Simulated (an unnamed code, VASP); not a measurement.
This is a calculation of TiSe2 for the unnamed code.

Contents of input.yaml:

```yaml
crystal:
  lattice:
    - [3.5825316519, 0.0, 0.0]
    - [-1.791265826, 3.1025634204, 0.0]
    - [0.0, 0.0, 6.0830090605]
  atoms:
    - { symbol: Se, position: [0.6666666667, 0.3333333333, 0.7448] }
    - { symbol: Se, position: [0.3333333333, 0.6666666667, 0.2552] }
    - { symbol: Ti, position: [0.0, 0.0, 0.0] }
hamiltonian:
  xc: pbesol
  pseudopotentials: { kind: paw }
  dispersion: d3bj
kpoints:
  mp_grid: { grid: [9, 9, 5] }
scf:
  occupations: { method: fermi_dirac, width: 0.05 }
output:
  forces: true
  stress: true
  eigenvalues: true
```

Potentials or basis: unnamed-code PAW.

Launch:

```console
$ dft run input.yaml --threads 2 --pin off --max-ram 5120MiB --backend cpu --events-out ev --progress --plain --runs-dir out
```

Task: Set up the same calculation for VASP 6.6.1. Potentials there: VASP PAW PBE potentials, release 64 (Se, Ti_sv).

Result: As run (the cutoff follows the program's own potentials):

File INCAR:

```
SYSTEM = TiSe2
PREC     = Accurate       ! precision mode
ENCUT    = 520            ! plane-wave cutoff, eV
EDIFF    = 1E-6           ! SCF threshold, eV
ISMEAR   = -1             ! smearing method
SIGMA    = 0.05           ! smearing width, eV
LREAL    = .FALSE.        ! projectors in reciprocal space
LASPH    = .TRUE.         ! aspherical terms in the spheres
NELM     = 100            ! most SCF steps
ALGO     = Normal         ! electronic algorithm
ISIF     = 2              ! what is computed and relaxed
LWAVE    = .FALSE.        ! write WAVECAR
LCHARG   = .TRUE.         ! write CHGCAR
GGA      = PS             ! functional
IVDW     = 12             ! dispersion correction
LELF     = .TRUE.         ! ELF
LVHAR    = .TRUE.       
NBANDS   = 19             ! bands
```

Contents of KPOINTS:

```
Automatic mesh
0
G
  9 9 5
  0 0 0
```

File POSCAR:

```
TiSe2
1.0
    3.5825316519      0.0000000000      0.0000000000
   -1.7912658260      3.1025634204      0.0000000000
    0.0000000000      0.0000000000      6.0830090605
Se Ti
2 1
Direct
    0.6666666667      0.3333333333      0.7448000000
    0.3333333333      0.6666666667      0.2552000000
    0.0000000000      0.0000000000      0.0000000000
```

Potentials or basis: VASP PAW PBE potentials, release 64 (Se, Ti_sv).

The run is started by

```console
$ cat potpaw_PBE.64/Se/POTCAR potpaw_PBE.64/Ti_sv/POTCAR > POTCAR
$ mpirun -np 1 vasp_std > vasp.out
```

Both were run:

|  | VASP | unnamed code | unnamed code less VASP |
| --- | --- | --- | --- |
| gap on the k mesh at the Fermi level (eV) | none | none | - |
| pressure (GPa) | -7.7 | -7.9 | -0.14 |
| largest component of the traceless stress (GPa) | 0.85 | 0.83 | -0.013 |
| rms of the force components (eV/Å) | 0.201 | 0.211 | +0.0103 |
| dispersion energy (meV/atom) | -369.3 | -369.4 | -0.10 |

Atom by atom the forces differ by 0.010 eV/Å (rms over components). A gap of «none» marks a metal or a gap that the smearing closes. The two sets of potentials don't hold the same shells in valence.

Caveats: the PAW data sets were made with another functional, which shifts forces and pressure a little (VASP); the PAW data sets come from PBE, with cores solved anew for the run's functional, which leaves a small shift of forces and pressure (unnamed code).

Run times:

- unnamed code: 4.8 s of wall time on 2 threads of an Intel Xeon at 2.5 GHz (Skylake/Cascade Lake), started by `dft run input.yaml --threads 2 --pin off --max-ram 5120MiB --backend cpu --events-out ev --progress --plain --runs-dir out`.

Each time is that of a single run on a shared host, so it is rough. A run may also have computed things that aren't shown. The unnamed code was a development build. These times show the scale of the cost.
